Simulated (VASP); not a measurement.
# BeTe, self-consistent run: which settings are enough?

BeTe, P1 (no. 1), 2 atoms in the cell. PBE; PAW potentials Te, Be (PBE set). VASP 6.6.1. The atoms are moved at random off their ideal places.

Wanted: energy within 1 meV/atom; forces within 0.005 eV/Å; pressure within 0.1 GPa.

POSCAR:
```
BeTe
1.0
    0.0000000000      2.7700000000      2.7700000000
    2.7700000000      0.0000000000      2.7700000000
    2.7700000000      2.7700000000      0.0000000000
Te Be
1 1
Direct
    0.7466390000      0.7518100000      0.7455460000
    0.0051410000      0.0018870000     -0.0073730000
```

## FFT grids and symmetry tolerance typed by hand

| FFT grids and symmetry tolerance typed by hand | Energy less reference (meV/atom) | Forces, largest deviation (eV/Å) | Pressure (GPa) | SCF iterations |
|---|---|---|---|---|
| default | 0.0 | 0.0000 | 4.49 | 13 |
| NGX, NGY, NGZ = 38, 38, 38 | 0.0 | 0.0000 | 4.49 | 13 |
| NGX, NGY, NGZ = 24, 24, 24 | 0.0 | 0.0001 | 4.49 | 13 |
| NGX, NGY, NGZ = 20, 20, 20 | 0.0 | 0.0001 | 4.49 | 13 |
| NGX, NGY, NGZ = 18, 18, 18 | 0.0 | 0.0000 | 4.49 | 13 |
| NGXF, NGYF, NGZF = 44, 44, 44 | 0.0 | 0.0001 | 4.49 | 13 |
| NGXF, NGYF, NGZF = 88, 88, 88 | 0.0 | 0.0000 | 4.49 | 13 |
| SYMPREC = 0.001 | 0.0 | 0.0000 | 4.49 | 13 |
| SYMPREC = 1e-08 | 0.0 | 0.0000 | 4.49 | 13 |
| EWALD_CUTOFF = 2.0 | -372.4 | 0.0377 | 0.07 | 13 |
| EWALD_CUTOFF = 8.0 | 0.0 | 0.0000 | 4.49 | 13 |

Chosen: NGX, NGY, NGZ = 18, 18, 18; it ran faster than the first row here, though the host's load varied.

## The input

INCAR:
```
PREC     = Accurate       # precision mode
ENCUT    = 520            # plane-wave cutoff, eV
EDIFF    = 1E-7           # SCF threshold, eV
ISMEAR   = 0              # smearing method
SIGMA    = 0.02           # smearing width, eV
LREAL    = False          # projectors in reciprocal space
LASPH    = True           # aspherical terms in the spheres
ALGO     = Normal         # electronic algorithm
NELM     = 100            # most SCF steps
ISIF     = 2              # what is computed and relaxed
LWAVE    = False          # write WAVECAR
LCHARG   = False          # write CHGCAR
NGX      = 18           
NGY      = 18           
NGZ      = 18            
```

KPOINTS:
```
k-points
0
Gamma
  7 7 7
```

Commands:
```
cat potpaw_PBE.64/Te/POTCAR potpaw_PBE.64/Be/POTCAR > POTCAR
mpirun -np 1 vasp_std > vasp.out
```

The chosen input took VASP 6.6.1 19 s on 1 core (Intel Xeon Platinum 8488C (Sapphire Rapids)), a shared host.

## An input that fails: an FFT grid typed too coarse

It runs to its end, but against the unchanged starting input it is off by 4.1 meV/atom in the energy, 0.0016 eV/Å in the forces, 0.08 GPa in the pressure.

Changes against the starting input:
```
+ NGX = 12
+ NGY = 12
+ NGZ = 12
```
